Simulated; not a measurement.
**MgO2: the effect of functional**

Crystal: MgO2.

```
Mg O
1.0
     1.62588    0.93870    3.53996
    -1.62588    0.93870    3.53996
     0.00000   -1.87740    3.53996
Mg O
1 2
Cartesian
  0.0000 0.0000 0.0000
  0.0000 0.0000 6.0662
  0.0000 0.0000 4.5537
```

The cell comes from a database or a generator and needn't be the stable form of this composition.

The cell isn't the ideal one: volume scaled by 1.04.

Alike in all runs:

```yaml
Program: an electronic-structure code
Task: single point
Potentials_or_basis: all-electron LAPW, scalar-relativistic
Basis_error_allowed: 0.002 eV/atom
k_mesh: 10 × 10 × 10
Occupations: fermi-dirac, width 0.05 eV
Spin: no spin polarisation
```

**Question.** One run gave: gap on the mesh 2.01 eV; pressure -9.1 GPa; largest force 0.47 eV/Å. Which functional did it use?
A. PBEsol
B. r2SCAN
C. LDA

**Answer.** A.

| functional | cutoff | gap on the mesh (eV) | pressure (GPa) | largest force (eV/Å) |
| --- | --- | --- | --- | --- |
| LDA | 539 eV (chosen from the basis error) | 1.96 | -13.9 | 0.58 |
| PBEsol | 538 eV (chosen from the basis error) | 2.01 | -9.1 | 0.47 |
| r2SCAN | 539 eV (chosen from the basis error) | 2.70 | -9.8 | 0.33 |

A k mesh can miss the band edges.

Wall-clock times with 3 atoms in the input: LDA single point, 19 s; PBEsol single point, 19 s; r2SCAN single point, 22 s. They ran on 2 threads of Arm Neoverse V1. Each time covers all that its run computed. The hosts were shared, and the program was a development build.
